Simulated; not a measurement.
# BaTi2Bi2O (P4/mmm): reference runs, part 2 of 2

The steps go on from the part before.

**4. Single point, PBE, 23.10 Å³/atom (volume scaled by 0.94)**

Input file input.yaml:

```yaml
crystal:
  lattice:
    - [4.0313044274, 0.0, 0.0]
    - [0.0, 4.0313044274, 0.0]
    - [0.0, 0.0, 8.5295285735]
  atoms:
    - { symbol: Bi, position: [0.0, 0.0, 0.752436] }
    - { symbol: Bi, position: [0.0, 0.0, 0.247564] }
    - { symbol: Ba, position: [0.5, 0.5, 0.5] }
    - { symbol: Ti, position: [0.5, 0.0, 0.0] }
    - { symbol: Ti, position: [0.0, 0.5, 0.0] }
    - { symbol: O, position: [0.5, 0.5, 0.0] }
hamiltonian:
  xc: pbe
  pseudopotentials: { kind: paw }
kpoints:
  mp_grid: { grid: [7, 7, 3] }
scf:
  occupations: { method: fermi_dirac, width: 0.05 }
output:
  forces: true
  stress: true
  eigenvalues: true
  write_density: true
  write_potential: true
  elf: true
  volumetric_format: npy
```

Run with:

```console
$ dft run input.yaml --threads 2 --pin off --max-ram 5120MiB --backend cpu --events-out ev --progress --plain --runs-dir out
```

Wall time 7.4 s (2 threads of Intel Xeon at 2.70GHz, shared host); peak memory 0.52 GiB.

It converged, with:

* Free energy: -36314.2452 eV
* Pressure: 4.4 GPa
* Largest force: 0.320 eV/Å
* Band gap on the k mesh: none (metal or under the smearing width)

Caveat: spin-orbit coupling is left out, which moves the levels of the heavy elements; semilocal functionals often make such compounds metallic where correlation or magnetic order opens a gap, which also shifts bond lengths.

**5. Single point, PBE, 23.59 Å³/atom (volume scaled by 0.96)**

input.yaml: that of step 4 with these lines changed.

```diff
@@ -2,5 +2,5 @@
   lattice:
-    - [4.0313044274, 0.0, 0.0]
-    - [0.0, 4.0313044274, 0.0]
-    - [0.0, 0.0, 8.5295285735]
+    - [4.0596948306, 0.0, 0.0]
+    - [0.0, 4.0596948306, 0.0]
+    - [0.0, 0.0, 8.5895976553]
   atoms:
@@ -23,5 +23 @@
   eigenvalues: true
-  write_density: true
-  write_potential: true
-  elf: true
-  volumetric_format: npy
```

Run with:

```console
$ dft run input.yaml --threads 2 --pin off --max-ram 5120MiB --backend cpu --events-out ev --progress --plain --runs-dir out
```

It took 5.4 s on 2 threads of Intel Xeon at 2.70GHz, shared host; peak memory 0.52 GiB.

The run converged. Its results:

```yaml
Free_energy: -36314.3081 eV
Pressure: 2.5 GPa
Largest_force: 0.195 eV/Å
Band_gap_on_the_k_mesh: none (metal or under the smearing width)
```

Caveat: spin-orbit coupling is left out, which moves the levels of the heavy elements; semilocal functionals often make such compounds metallic where correlation or magnetic order opens a gap, which also shifts bond lengths.

**6. Single point, PBE, 24.09 Å³/atom (volume scaled by 0.98)**

input.yaml: that of step 5 with these lines changed.

```diff
@@ -2,5 +2,5 @@
   lattice:
-    - [4.0596948306, 0.0, 0.0]
-    - [0.0, 4.0596948306, 0.0]
-    - [0.0, 0.0, 8.5895976553]
+    - [4.0876936107, 0.0, 0.0]
+    - [0.0, 4.0876936107, 0.0]
+    - [0.0, 0.0, 8.6488381318]
   atoms:
```

Potentials or basis: built-in PAW.

Run with:

```console
$ dft run input.yaml --threads 2 --pin off --max-ram 5120MiB --backend cpu --events-out ev --progress --plain --runs-dir out
```

It took 5.7 s on 2 threads of Intel Xeon at 2.70GHz, shared host; peak memory 0.52 GiB.

It converged, with:

```yaml
Free_energy: -36314.3388 eV
Pressure: 0.9 GPa
Largest_force: 0.080 eV/Å
Band_gap_on_the_k_mesh: none (metal or under the smearing width)
```

Caveat: spin-orbit coupling is left out, which moves the levels of the heavy elements; semilocal functionals often make such compounds metallic where correlation or magnetic order opens a gap, which also shifts bond lengths.

**7. Single point, PBE, 24.58 Å³/atom**

input.yaml: that of step 6 with these lines changed.

```diff
@@ -2,5 +2,5 @@
   lattice:
-    - [4.0876936107, 0.0, 0.0]
-    - [0.0, 4.0876936107, 0.0]
-    - [0.0, 0.0, 8.6488381318]
+    - [4.115314, 0.0, 0.0]
+    - [0.0, 4.115314, 0.0]
+    - [0.0, 0.0, 8.707278]
   atoms:
@@ -23 +23,5 @@
   eigenvalues: true
+  write_density: true
+  write_potential: true
+  elf: true
+  volumetric_format: npy
```

Run with:

```console
$ dft run input.yaml --threads 2 --pin off --max-ram 5120MiB --backend cpu --events-out ev --progress --plain --runs-dir out
```

Wall time 6.5 s (2 threads of Intel Xeon at 2.70GHz, shared host); peak memory 0.53 GiB.

Results (log left out):

```yaml
Free_energy: -36314.3405 eV
Pressure: -0.6 GPa
Largest_force: 0.025 eV/Å
Band_gap_on_the_k_mesh: none (metal or under the smearing width)
```

Caveat: spin-orbit coupling is left out, which moves the levels of the heavy elements; semilocal functionals often make such compounds metallic where correlation or magnetic order opens a gap, which also shifts bond lengths.

**8. Single point, PBE, 25.07 Å³/atom (volume scaled by 1.02)**

input.yaml: that of step 7 with these lines changed.

```diff
@@ -2,5 +2,5 @@
   lattice:
-    - [4.115314, 0.0, 0.0]
-    - [0.0, 4.115314, 0.0]
-    - [0.0, 0.0, 8.707278]
+    - [4.1425685294, 0.0, 0.0]
+    - [0.0, 4.1425685294, 0.0]
+    - [0.0, 0.0, 8.7649437733]
   atoms:
@@ -23,5 +23 @@
   eigenvalues: true
-  write_density: true
-  write_potential: true
-  elf: true
-  volumetric_format: npy
```

Run with:

```console
$ dft run input.yaml --threads 2 --pin off --max-ram 5120MiB --backend cpu --events-out ev --progress --plain --runs-dir out
```

It took 5.7 s on 2 threads of Intel Xeon at 2.70GHz, shared host; peak memory 0.53 GiB.

It converged, with:

```yaml
Free_energy: -36314.3164 eV
Pressure: -2.0 GPa
Largest_force: 0.123 eV/Å
Band_gap_on_the_k_mesh: none (metal or under the smearing width)
```

Caveat: spin-orbit coupling is left out, which moves the levels of the heavy elements; semilocal functionals often make such compounds metallic where correlation or magnetic order opens a gap, which also shifts bond lengths.

**9. Single point, PBE, 25.56 Å³/atom (volume scaled by 1.04)**

input.yaml: that of step 8 with these lines changed.

```diff
@@ -2,5 +2,5 @@
   lattice:
-    - [4.1425685294, 0.0, 0.0]
-    - [0.0, 4.1425685294, 0.0]
-    - [0.0, 0.0, 8.7649437733]
+    - [4.1694690788, 0.0, 0.0]
+    - [0.0, 4.1694690788, 0.0]
+    - [0.0, 0.0, 8.8218605874]
   atoms:
@@ -23 +23,5 @@
   eigenvalues: true
+  write_density: true
+  write_potential: true
+  elf: true
+  volumetric_format: npy
```

Potentials or basis: built-in PAW.

Run with:

```console
$ dft run input.yaml --threads 2 --pin off --max-ram 5120MiB --backend cpu --events-out ev --progress --plain --runs-dir out
```

It took 5.6 s on 2 threads of Intel Xeon at 2.70GHz, shared host; peak memory 0.54 GiB.

The run converged. Its results:

```yaml
Free_energy: -36314.2688 eV
Pressure: -3.2 GPa
Largest_force: 0.213 eV/Å
Band_gap_on_the_k_mesh: none (metal or under the smearing width)
```

Caveat: spin-orbit coupling is left out, which moves the levels of the heavy elements; semilocal functionals often make such compounds metallic where correlation or magnetic order opens a gap, which also shifts bond lengths.

**10. Single point, PBE, 26.05 Å³/atom (volume scaled by 1.06)**

input.yaml: that of step 9 with these lines changed.

```diff
@@ -2,5 +2,5 @@
   lattice:
-    - [4.1694690788, 0.0, 0.0]
-    - [0.0, 4.1694690788, 0.0]
-    - [0.0, 0.0, 8.8218605874]
+    - [4.1960269227, 0.0, 0.0]
+    - [0.0, 4.1960269227, 0.0]
+    - [0.0, 0.0, 8.8780522972]
   atoms:
@@ -23,5 +23 @@
   eigenvalues: true
-  write_density: true
-  write_potential: true
-  elf: true
-  volumetric_format: npy
```

Run with:

```console
$ dft run input.yaml --threads 2 --pin off --max-ram 5120MiB --backend cpu --events-out ev --progress --plain --runs-dir out
```

It took 5.2 s on 2 threads of Intel Xeon at 2.70GHz, shared host; peak memory 0.54 GiB.

Results (log left out):

* Free energy: -36314.2006 eV
* Pressure: -4.2 GPa
* Largest force: 0.296 eV/Å
* Band gap on the k mesh: none (metal or under the smearing width)

Caveat: spin-orbit coupling is left out, which moves the levels of the heavy elements; semilocal functionals often make such compounds metallic where correlation or magnetic order opens a gap, which also shifts bond lengths.

**11. Equation of state, PBE**

No new run: the results of the series are fitted here.

Results:

| Property | Result |
| --- | --- |
| Equilibrium volume | 24.36 Å³/atom |
| Bulk modulus at fixed shape and positions | 73 GPa |
| Pressure derivative of the bulk modulus | 4.4 |

Energy against volume, from the lowest point:
| volume (Å³/atom) | energy (meV/atom) |
| --- | --- |
| 23.103 | 15.88 |
| 23.594 | 5.40 |
| 24.086 | 0.29 |
| 24.577 | 0.00 |
| 25.069 | 4.03 |
| 25.561 | 11.95 |
| 26.052 | 23.32 |

Caveat: the cell was scaled at fixed shape and fractional positions, which overstates the stiffness of a crystal with free parameters, most of all of layers and chains; spin-orbit coupling is left out, which moves the levels of the heavy elements.

**12. Summary**

```csv
task,cell,gap on the mesh (eV),pressure (GPa),largest force (eV/Å)
single point,as given,none,-0.6,0.03
single point,"atoms moved at random, drawn with an rms of 0.05 Å",none,-0.6,0.33
equation of state,as given,-,-,-
```

Alike in all rows: level PBE; potentials or basis built-in PAW; no spin polarisation; k mesh 7 × 7 × 3; cutoff (eV) 420; smearing fermi-dirac 0.05 eV.

Caveats: spin-orbit coupling is left out, which moves the levels of the heavy elements; semilocal functionals often make such compounds metallic where correlation or magnetic order opens a gap, which also shifts bond lengths (some runs); the cell was scaled at fixed shape and fractional positions, which overstates the stiffness of a crystal with free parameters, most of all of layers and chains (some runs).

Absolute energies hang on the potentials; compare differences alone.
